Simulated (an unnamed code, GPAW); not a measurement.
Li2Se and the functional, program beside program

It takes space group Fm-3m (No. 225, cubic). The conventional cell has a = 6.005 Å, b = 6.005 Å, c = 6.005 Å, α = 90.00°, β = 90.00°, γ = 90.00°. Se (site symmetry m-3m) is surrounded by 8 Li at 2.60 Å. Li (site symmetry -43m) has 4 Se at 2.60 Å as nearest neighbours.

Kept alike: task band structure; k mesh 8 × 8 × 8; occupations fermi-dirac, width 0.05 eV; no spin polarisation. The mesh is that of the run's cell of 3 atoms. No spin-orbit coupling.

- A: GPAW; the program's PAW data sets (release 1.2.1) made for this functional (LDA); GPAW PAW data sets (gpaw-data 1.2.1) (PBE); PAW data sets generated for this functional (PBEsol), cutoff 800 eV
- B: unnamed code, all-electron LAPW, scalar-relativistic

| functional | A: band gap on the mesh (eV) | B: band gap on the mesh (eV) |
| --- | --- | --- |
| LDA | 2.807 | 2.813 |
| PBE | 2.974 | 2.980 |
| PBEsol | 2.837 | 2.841 |

A gap on the mesh can miss an edge between its points.

Q: How large is the effect of the functional, and do the programs agree on it?

A: From LDA to PBE the band gap on the mesh moves by +0.167 in A, +0.167 in B (eV). Row by row the programs differ by 0.004 to 0.006, and over this span the shifts, as printed, agree within 1 %. Shifts from LDA: PBE +0.167, +0.167; PBEsol +0.030, +0.028; the programs' shifts differ by up to 0.002.

Timing (inputs of 3 atoms): PBEsol band structure in the unnamed code, 2.8 s on 2 threads. The hosts were shared, and the unnamed code was a development build.
